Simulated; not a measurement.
## Settings and field gradients in BaTiO₃

Cell: a structure deposited in the COD.

```
Ba Ti O
1.0
     3.98410    0.00000    0.00000
     0.00000    2.83705    2.84580
     0.00000   -2.83705    2.84580
Ba Ti O
1 1 3
Direct
  0.00000 0.00000 0.00000
  0.50000 0.50790 0.50790
  0.00000 0.49210 0.49210
  0.50000 0.50251 0.99371
  0.50000 0.99371 0.50251
```

Sites (sets of like atoms) are named by element and the number of their first atom in this list.

Reference run. Method: Kohn–Sham DFT, PBE, plane waves and PAW, scalar-relativistic, 420 eV cutoff, Γ-centred 8×8×8 k-points, Fermi–Dirac smearing 0.02 eV.

It gives V_zz (10²¹ V/m²) O4 2.57 (η 0.05), Ti -0.63 (η 0.07), Ba -0.13 (η 0.24), among others. Each of these runs changes the input as listed (caps on SCF iterations aside):

A. hamiltonian.pseudopotentials: {kind: paw} → {kind: paw, source: jth}; kpoints.mp_grid.grid: [8, 8, 8] → [3, 3, 3]
B. kpoints.mp_grid.grid: [8, 8, 8] → [10, 10, 10]; hamiltonian.pseudopotentials: {kind: paw} → {kind: paw_fr}; magnetization: not typed → {noncollinear: true, spin_orbit: true}

Question: Which of these changes matter for the gradients?

Answer: 

```csv
run,O4 V_zz (η),Ti V_zz (η),Ba V_zz (η),"largest change of a gradient tensor, all atoms",note
A,2.17 (0.06),-0.62 (0.12),-0.15 (0.07),0.40,converged; another set of PAW files; cutoff taken 1380 eV; mesh coarser than the reference's
B,2.56 (0.05),-0.64 (0.07),-0.13 (0.24),0.00,converged
```

Run A moves them most, on O4 (V_zz from 2.57 to 2.17).

Run A changes hamiltonian.pseudopotentials, kpoints.mp_grid.grid together, so the table can't tell their shares apart.

On the reference run: The values hang on the deposited positions: relaxing the atoms moves V_zz on Ba from -0.13 to 0.55, on Ti from -0.63 to 0.87, on O4 from 2.57 to 1.96. Without spin–orbit coupling (the program notes it for Ba) the gradients can shift by some per cent, and by up to a factor of two, as the program warns.

Timing: 4 timed runs behind this (inputs of 5 atoms) took 7.7 s to 2.4 min of wall time each, on one thread of Intel Xeon Platinum 8488C (Sapphire Rapids). Launch command: `dft run input.yaml --threads 1 --pin off --max-ram 3072MiB --backend cpu --events-out ev --progress --plain --runs-dir out`. The hosts were shared, so the times are rough. The program was a development build.
